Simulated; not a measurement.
## Li$_{3}$Sb: frozen-core PAW against all-electron methods

```xyz
4
Lattice="0.0000 3.2795 3.2795 3.2795 0.0000 3.2795 3.2795 3.2795 0.0000" Properties=species:S:1:pos:R:3 pbc="T T T"
Li    3.2795    3.2795    3.2795
Li    1.6398    1.6398    1.6398
Li    4.9192    4.9192    4.9192
Sb    0.0000    0.0000    0.0000
```

Atom numbers follow the list: Li1, Li2, Li3, Sb4.

The cell is COD entry 1011380, as deposited and not checked against the literature; nothing was relaxed. It is an old determination, and later ones may differ.

No spin–orbit coupling, which matters for the heavy atoms here.

All numbers are computed: DFT, PBE, PAW with the program's default frozen-core files, scalar-relativistic; DFT, PBE, all-electron LAPW, scalar-relativistic.

For PAW: a Γ-centred 11×11×11 k mesh, Fermi–Dirac smearing of 0.08 eV, cutoff 420 eV, no spin polarisation. LAPW targets a basis error of 0.5 meV/atom. The runs share mesh, smearing and spin set-up. Plane-wave (PAW) pressures include the program's estimate of the Pulay term.

Stress and pressure are positive in compression.

Levels count from the top of the valence band.

PAW results:

```
                      quantity     PAW
                pressure (GPa)   -0.13
                 band gap (eV)   0.707
highest filled level at K (eV)  -1.771
  lowest empty level at K (eV)   1.507
highest filled level at Γ (eV)  -0.008
  lowest empty level at Γ (eV)   2.256
highest filled level at U (eV)  -1.771
  lowest empty level at U (eV)   1.507
```

What does all-electron LAPW give for the same quantities?


```
                      quantity    LAPW
                pressure (GPa)   -0.13
                 band gap (eV)   0.707
highest filled level at K (eV)  -1.772
  lowest empty level at K (eV)   1.507
highest filled level at Γ (eV)  -0.008
  lowest empty level at Γ (eV)   2.258
highest filled level at U (eV)  -1.772
  lowest empty level at U (eV)   1.507
```

Timing: of two timed runs behind this (inputs of 4 atoms), the shorter took 22 s of wall time and the longer 26 s, on one thread of Arm Neoverse V2. Launch command: `dft run input.yaml --threads 1 --pin off --max-ram 3072MiB --backend cpu --events-out ev --progress --plain --runs-dir out`. The hosts were shared, so the times are rough. The program was a development build.
